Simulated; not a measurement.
BaC$_{2}$: two-dimensional strain map

These are results of DFT PBE, scalar-relativistic, plane waves, PAW, not measurements. Settings: plane waves to 420 eV, k-mesh 9×9×9 (Γ-centred), Gaussian smearing 0.05 eV. Spin–orbit coupling is left out, which matters for the heavy elements here. No spin polarisation. Energies are free energies at this smearing, counted from the undisturbed cell; pressure is positive in compression.

Zero of the scan (as given, not relaxed at this level; it stands at -0.7 GPa, and it needn't be the usual structure):

```
Ba C
1.0
     2.61882    1.51197    2.48595
    -2.61882    1.51197    2.48595
     0.00000   -3.02395    2.48595
Ba C
1 2
Direct
  0.00000 0.00000 0.00000
  0.58494 0.58494 0.58494
  0.41506 0.41506 0.41506
```

The cell is strained by p along both x and y and by q along z, fractional coordinates fixed. Points are written (p, q).

Energy above the undisturbed cell in meV/atom (a dash: not computed):

```
 p \ q  -0.030  -0.015  0.000  0.015  0.030
-0.030    32.9    13.8    7.1   11.0   24.3
-0.015    23.6       –    0.5      –      –
 0.000    20.4       –    0.0      –   22.7
 0.030    28.8       –   13.6      –   41.4
```

Pressure in GPa:

```
 p \ q  -0.030  -0.015  0.000  0.015  0.030
-0.030     7.4     4.6    2.1   -0.2   -2.1
-0.015     5.7       –    0.6      –      –
 0.000     4.3       –   -0.7      –   -4.5
 0.030     2.0       –   -2.6      –   -6.2
```

Gap on the k-mesh in eV:

| p \ q | -0.030 | -0.015 | 0.000 | 0.015 | 0.030 |
| --- | --- | --- | --- | --- | --- |
| -0.030 | 1.32 | 1.36 | 1.40 | 1.43 | 1.46 |
| -0.015 | 1.38 | – | 1.46 | – | – |
| 0.000 | 1.43 | – | 1.51 | – | 1.57 |
| 0.030 | 1.54 | – | 1.61 | – | 1.66 |

Run times: 13 of the runs behind this (PBE single point; inputs of 3 atoms) took 2 to 2.9 s of wall time each (median 2.1 s), on one thread (processor not recorded). The program was a development build.
